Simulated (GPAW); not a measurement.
Crystal: SrO.

```
CELL_PARAMETERS angstrom
0.00000 2.56630 2.56630
2.56630 0.00000 2.56630
2.56630 2.56630 0.00000
ATOMIC_POSITIONS crystal
Sr 0.50000 0.50000 0.50000
O 0.00000 0.00000 0.00000
```

* Program: GPAW 26.7.0
* Task: relaxation of cell and atoms
* Functional: revPBE
* Dispersion: D4
* Potentials or basis: the program's PAW data sets (release 1.2.1) made for this functional
* Cutoff: 800 eV
* Basis: pw
* k mesh: 9 × 9 × 9
* Occupations: fermi-dirac, width 0.05 eV
* Spin: no spin polarisation

At the start: pressure 3.1 GPa; volume 16.90 Å³/atom.

Question: Where does the relaxation end?

Answer: Over 3 steps the energy falls by 5.8 meV/atom and the volume is 17.48 Å³/atom (+3.4 %); space group Fm-3m (No. 225, to 0.05 Å).

Step by step:
```
step  energy change (eV)  largest force (eV/Å)  pressure (GPa)  volume (Å³)
   1              0.0000                0.0000            3.09        33.80
   2             -0.0042                0.0000            2.43        34.04
   3             -0.0117                0.0000            0.10        34.95
```

Final structure:
```cif
data_structure
_symmetry_space_group_name_H-M 'P 1'
_symmetry_Int_Tables_number 1
_cell_length_a 3.6700
_cell_length_b 3.6700
_cell_length_c 3.6700
_cell_angle_alpha 60.000
_cell_angle_beta 60.000
_cell_angle_gamma 60.000
_cell_volume 34.95
loop_
_atom_site_label
_atom_site_type_symbol
_atom_site_fract_x
_atom_site_fract_y
_atom_site_fract_z
_atom_site_occupancy
Sr1 Sr 0.50000 0.50000 0.50000 1
O1 O 0.00000 0.00000 0.00000 1
```

Caveat: the real-space grid changes only in steps as the cell moves.

Time and hardware: the revPBE+D4 cell relaxation behind this (2 atoms in its input) needed 1.9 min of wall time on one thread of Arm Neoverse V1. The host was shared with other jobs, which can slow a run.
